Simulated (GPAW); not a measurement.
Set up this calculation in GPAW 26.7.0, as an ASE script.

```
Task                : single point
Functional          : PBE
Potentials or basis : GPAW PAW data sets (gpaw-data 1.2.1)
Cutoff              : 450 eV
Basis               : pw
k mesh              : 6 × 6 × 4
Occupations         : fermi-dirac, width 0.05 eV
Spin                : no spin polarisation
Maxiter             : 120
Convergence         : default
```

The system is PtS.

```
Pt S
1.0
     3.49446    0.00000    0.00000
     0.00000    3.49446    0.00000
     0.00000    0.00000    6.11629
Pt S
2 2
Direct
  0.00000 0.50000 0.00000
  0.50000 0.00000 0.50000
  0.00000 0.00000 0.25000
  0.00000 0.00000 0.75000
```

The cell comes from a database or a generator and needn't be the stable form of this composition.

The input as run:

run.py

```python
from ase import Atoms
from ase.dft.bandgap import bandgap
from ase.io import write
from ase.units import GPa
from gpaw import GPAW, PW

atoms = Atoms(['Pt', 'Pt', 'S', 'S'],
              cell=[[3.49446173, 0.0, 0.0],
                    [0.0, 3.49446173, 0.0],
                    [0.0, 0.0, 6.11629389]],
              scaled_positions=[[0.0, 0.5, 0.0],
                                [0.5, 0.0, 0.5],
                                [0.0, 0.0, 0.25],
                                [0.0, 0.0, 0.75]],
              pbc=True)

calc = GPAW(mode=PW(450),
            xc='PBE',
            kpts={'size': (6, 6, 4), 'gamma': True},
            occupations={'name': 'fermi-dirac', 'width': 0.05},
            nbands=39,
            maxiter=120,
            txt='gpaw.txt')
atoms.calc = calc
energy = atoms.get_potential_energy()
forces = atoms.get_forces()
stress = atoms.get_stress()
calc.write('gs.gpw')
write('result.traj', atoms)
print(f'Energy: {energy:.6f} eV')
print('Forces (eV/A):')
print(forces.round(4))
print('Stress (GPa):', (stress / GPa).round(3))
print('Fermi level:', round(calc.get_fermi_level(), 4), 'eV')
print(f'Gap: {bandgap(calc)[0]:.4f} eV, direct: {bandgap(calc, direct=True)[0]:.4f} eV')
```

Potentials or basis: GPAW PAW data sets (gpaw-data 1.2.1), pw.

Run with:

```bash
$ OMP_NUM_THREADS=1 python run.py
```

It gave:

```json
{
  "Pressure": "2.7 GPa",
  "Band gap on the k mesh": "0.38 eV, direct"
}
```

Caveat: the cutoff is short for stress and forces, so pressures can be off by a GPa or more; spin-orbit coupling is left out, which moves the levels of the heavy elements.

It took 43 s on 1 thread of AMD EPYC 7R43 64-Core Processor (Zen 3) (shared host), peak memory 0.2 GiB.
